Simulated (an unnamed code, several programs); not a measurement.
An 8-atom cell of KH₂N started from a crystallographic database with hydrogen sites as listed, relaxed with r2SCAN in the unnamed code (plane waves, PAW): the symmetry is P2_1/m (No. 11, monoclinic); a = 4.551 Å, b = 3.752 Å, c = 6.173 Å, β = 95.8° in the conventional setting, 13.11 Å³ an atom. Around K lie 6 H at 2.74–2.89 Å and 5 N at 2.79–3.03 Å; around H lie 1 N at 1.02 Å and 3 K at 2.74–2.89 Å; around N lie 2 H at 1.02 Å and 5 K at 2.79–3.03 Å. The cell was then scaled with its shape and fractional coordinates held, which makes it stiffer than a relaxed compression. The values are computed, spin-unpolarised, and not measurements.

| V (Å³/atom) | E (meV/atom) |
| --- | --- |
| 12.325 | 7.94 |
| 12.719 | 1.88 |
| 13.112 | 0.00 |
| 13.899 | 6.64 |

(1) Pass a cubic E = c₀ + c₁u + c₂u² + c₃u³, with u = V − 13.014 Å³, through these points.

(2) Where is the minimum, and what bulk modulus follows?

(3) Predict the energy and the pressure at the withheld volume, 13.505 Å³.

## Answers

(1) c₀ = 0.11, c₁ = -2.285, c₂ = 12.192, c₃ = -1.4364 (meV and Å³).

(2) dE/du = 0 at u = +0.095, so V₀ = 13.11 Å³. B = V₀ d²E/dV² = 13.11 × (2c₂ + 6c₃u) = 13.11 × 23.563 = 309 meV/Å³, and 1 meV/Å³ is 0.16022 GPa: 49 GPa. A third-order Birch-Murnaghan fit to all five points gives 13.11 Å³ and 49 GPa.

(3) With u = +0.491: E ≈ 1.76 meV and P = −dE/dV ≈ -1.39 GPa. The run gives 1.75 meV and, from its stress, -1.38 GPa.

Run times: 5 of the runs behind this (r2SCAN single point; inputs of 8 atoms) took 9.6 to 10 s of wall time each (median 9.8 s), on 2 threads of Arm Neoverse V1. Launch command: `dft run input.yaml --threads 2 --pin off --max-ram 3686MiB --backend cpu --events-out ev --progress --plain --runs-dir out`. The hosts were shared, so the times are rough. The unnamed code was a development build.
